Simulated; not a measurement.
A plane-wave DFT run (scalar-relativistic PAW potentials unless the input names others): input and command.

```yaml
crystal:
  lattice:
    - [5.659506, -0.523751, 0.556356]
    - [-0.548648, 7.913817, 0.36236]
    - [0.490293, 0.413126, 5.863147]
  atoms:
    - { symbol: Ca, position: [0.0575088927, 0.5640086556, 0.9683626327] }
    - { symbol: Ca, position: [0.4958080548, 0.0559606106, 0.1290075122] }
    - { symbol: Ca, position: [0.9584812634, 0.8408152938, 0.4380256831] }
    - { symbol: Ca, position: [0.8596906862, 0.2399466366, 0.5727008453] }
    - { symbol: Ca, position: [0.4463449047, 0.547024244, 0.4236532687] }
    - { symbol: Si, position: [0.0069043839, 0.9220567971, 0.9164178852] }
    - { symbol: Si, position: [0.6227187791, 0.7318320519, 0.9123643704] }
    - { symbol: Si, position: [0.3211513052, 0.1805420236, 0.6853506334] }
    - { symbol: Si, position: [0.0402709087, 0.1920328394, 0.0608980529] }
    - { symbol: Si, position: [0.402024014, 0.8798497344, 0.6665359324] }
basis:
  ecutwfc: 420
kpoints:
  mp_grid: { grid: [6, 5, 6] }
hamiltonian:
  xc: lda+u
scf:
  occupations: { method: gaussian, width: 0.1 }
  max_iter: 100
output:
  forces: true
  eigenvalues: true
  stress: true
```

```bash
dft run input.yaml --threads 2 --pin off --max-ram 4096MiB --backend cpu --events-out ev --progress --plain --runs-dir out
```

Problem. What is wrong with this input?

Solution. The program refuses it, because of an unknown functional (hamiltonian.xc: "pbe" → "lda+u"). With the sound run's settings it is accepted.

Abridged log:
```
Error: YAML parse error: error: line 22 column 7: hamiltonian.xc: unknown variant `lda+u`, expected one of `lda`, `lda-pw`, `pw92`, `pbe`, `pbesol`, `rpbe`, `revpbe`, `blyp`, `pbe0`, `revpbe0`, `b3lyp`, `b3lyp5`, `hse06`, `wpbeh`, `hiss`, `lc_wpbe`, `cam_b3lyp`, `hf`, `r2scan`, `r2scanh`, `r2scan0`, `r2scan50`
  --> <input>:22:7
   |
20 |   mp_grid: { grid: [6, 5, 6] }
21 | hamiltonian:
22 |   xc: lda+u
   |       ^ hamiltonian.xc: unknown variant `lda+u`, expected one of `lda`, `lda-pw`, `pw92`, `pbe`, `pbesol`, `rpbe`, `revpbe`, `blyp`, `pbe0`, `revpbe0`, `b3lyp`, `b3lyp5`, `hse06`, `wpbeh`, `hiss`, `lc_wpbe`, `cam_b3lyp`, `hf`, `r2scan`, `r2scanh`, `r2scan0`, `r2scan50`
23 | scf:
24 |   occupations: { method: gaussian, width: 0.1 }
   |
```